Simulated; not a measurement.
Input file:

```yaml
crystal:
  lattice:
    - [4.2737526614, -0.16351664, -0.16351664]
    - [-0.16351664, 4.2737526614, -0.16351664]
    - [-0.16351664, -0.16351664, 4.2737526614]
  atoms:
    - { symbol: Sr, position: [0.0, 0.0, 0.0] }
    - { symbol: Te, position: [0.5, 0.5, 0.5] }
basis:
  ecutwfc: 420
kpoints:
  mp_grid: { grid: [10, 10, 10] }
hamiltonian:
  xc: pbesol
scf:
  occupations: { method: gaussian, width: 0.05 }
output:
  forces: true
  stress: true
  eigenvalues: true
  write_density: true
  write_potential: true
  elf: true
  volumetric_format: npy
```

Command:
```bash
dft run input.yaml --threads 1 --pin off --max-ram 1331MiB --backend cpu --events-out ev --progress --plain --runs-dir out
```

All numbers below come from DFT PBEsol, scalar-relativistic, plane waves, PAW.

Abridged output (iterations and final results):

```
SCF iter   1: F=—  HF=-10396.558642 eV  |F-HF|=—  |Δ(HF+E_count)|=         —  Δρ=2.30e-3  dr2=5.57e-3  ethr=1.77e-3  ⟨swp⟩=9.5  Hψ=13102  notcnv=0
SCF iter   2: F=—  HF=-10396.559223 eV  |F-HF|=—  |Δ(HF+E_count)|=   5.81e-4  Δρ=1.25e-3  dr2=1.46e-3  ethr=2.14e-5  ⟨swp⟩=2.3  Hψ=4059  notcnv=0
SCF iter   3: F=—  HF=-10396.559789 eV  |F-HF|=—  |Δ(HF+E_count)|=   5.65e-4  Δρ=3.00e-4  dr2=7.21e-5  ethr=5.63e-6  ⟨swp⟩=2.0  Hψ=2410  notcnv=0
SCF iter   4: F=—  HF=-10396.559834 eV  |F-HF|=—  |Δ(HF+E_count)|=   4.52e-5  Δρ=4.19e-5  dr2=1.25e-6  ethr=2.77e-7  ⟨swp⟩=2.1  Hψ=2636  notcnv=0
SCF iter   5: F=-10396.559836 eV  HF=-10396.559836 eV  |F-HF|=8.01e-8  |Δ(HF+E_count)|=   1.52e-6  Δρ=8.73e-6  dr2=5.26e-8  ethr=4.83e-9  ⟨swp⟩=2.1  Hψ=3232  notcnv=0
SCF iter   6: F=-10396.559836 eV  HF=-10396.559836 eV  |F-HF|=2.66e-9  |Δ(HF+E_count)|=   8.58e-8  Δρ=1.82e-6  dr2=2.51e-9  ethr=2.02e-10  ⟨swp⟩=9.4  Hψ=15929  notcnv=0
SCF 1 converged in 6 iterations: F = -10396.559836 eV  dr2 = 2.51e-9
SCF converged after 6 iterations
Free energy (F): -10396.559836 eV
Harris-Foulkes:  -10396.559836 eV  (|F-HF|=2.66e-9)
Internal energy: -10396.559836 eV  (E = F + TS)
E sigma→0 (E₀):  -10396.559836 eV
Fermi energy:    7.303904 eV
--- Per-component energies (eV) ---
  E_band       = -386.284795
  E_kinetic    = 422.930103
  E_local      = -2099.595000  (includes V_loc(G=0)·N_el)
  E_nonlocal   = -104.660281
  E_hartree    = 1041.168501
  E_xc         = -294.062924
  E_vxc        = -264.431276  (∫ρ·V_xc dr)
  E_paw        = -7229.682699  (= ΣΔE_a)
  E_vpaw       = -422.865322  (= ΣTr[D̂ρ^β])
  E_aug_tail   = -0.000204  (compensation charges beyond the density's cutoff)
  E_ewald      = -2133.166495
  E_core_change = 0.509163  (= ΣΔE_core)
  E_smearing   =  0.000000  (= −TS)
--- Forces (eV/Å), atoms counted from 1 ---
  atom   1  Sr     0.00000000     0.00000000     0.00000000
  atom   2  Te     0.00000000     0.00000000     0.00000000
--- Stress (GPa, compression-positive) ---
       -4.451781       0.114659       0.114659
        0.114659      -4.451781       0.114659
        0.114659       0.114659      -4.451781
  P = ⅓ Tr σ = -4.4518 GPa (-44.518 kbar)
--- Band table (eV; the first three rows and the last of 116) ---
  k-point 0: bands = ["-29.0089", "-28.7112", "-28.7112", "-28.7049", "-28.7027", "-28.7027", "-10.9552", "-10.9552", "-10.9278", "-3.5532", "6.2137", "6.4803", "6.4803", "8.0111", "8.2655", "8.2655", "11.2869"]
  k-point 1: bands = ["-29.0084", "-28.7113", "-28.7112", "-28.7050", "-28.7027", "-28.7026", "-10.9636", "-10.9543", "-10.9298", "-3.5116", "5.7571", "6.2886", "6.4783", "8.2737", "8.3308", "8.8029", "11.3896"]
  k-point 2: bands = ["-29.0071", "-28.7113", "-28.7111", "-28.7053", "-28.7027", "-28.7023", "-10.9905", "-10.9519", "-10.9300", "-3.3985", "4.8350", "6.1795", "6.4725", "8.5158", "8.6995", "9.8240", "11.4649"]
  k-point 115: bands = ["-28.9947", "-28.7112", "-28.7112", "-28.7064", "-28.7010", "-28.7010", "-11.0409", "-11.0409", "-10.9878", "-2.5676", "4.2876", "4.2876", "4.3198", "9.8730", "9.8730", "10.9357", "12.5457"]
```

Self-consistency was reached.

The PBEsol single point behind this (2 atoms in its input) took 26 s on one thread (processor not recorded). The program was a development build.
